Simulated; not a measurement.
**HfS2: what symmetry allows forces and stress to be**

```
CELL_PARAMETERS angstrom
3.41342 0.08444 -0.03520
-1.63358 3.10374 0.14368
-0.05856 0.24222 5.88340
ATOMIC_POSITIONS crystal
Hf 0.00000 0.00000 0.00000
S 0.64725 0.33457 0.76530
S 0.35275 0.66543 0.23470
```

Level of theory: DFT PBE, scalar-relativistic, plane waves, PAW.

Settings: cutoff 420 eV, Γ-centred mesh 9×9×6 on the computed 3-atom cell, Gaussian smearing of 0.02 eV; no spin polarisation.

This distorted cell has space group P-1, with 2 operations.

**Question.** Without a calculation: in which directions can each atom feel a force?

**Answer.** A force must be left unchanged by every operation that keeps its atom in place, so it lies in the space that those operations leave fixed. Atoms that the group maps onto each other feel forces of one size.
```tsv
atom	site symmetry	operations at the site	equivalent to atom	allowed force (Cartesian)
Hf1	-1	2	1	none
S2	1	1	2	any direction
S3	1	1	2	any direction
```

That leaves 3 independent force components of 9. A relaxation in this cell that keeps the symmetry moves the atoms in these directions alone.

**Question.** And the stress tensor?

**Answer.** It must be invariant under the point group, which leaves 6 independent components.

**Question.** Do the computed values obey this?

**Answer.** Yes. Forces (eV/Å):
```
Hf1  0.000  0.000  0.000
S2   0.055  1.487 -1.989
S3  -0.055 -1.487  1.989
```

Stress (GPa, compression positive, xx yy zz yz xz xy): 24.58 8.32 15.30 -10.47 -0.43 -2.49. The program imposes the same operations on density, forces and stress, so this confirms the analysis and is no independent test of the calculation.

Spin–orbit coupling is left out, which can shift energies with elements as heavy as these. The cell holds layers, and where no dispersion correction was added their binding is poorly described.

The PBE single point behind this (3 atoms in its input) took 24 s on one thread (processor not recorded). The program was a development build.
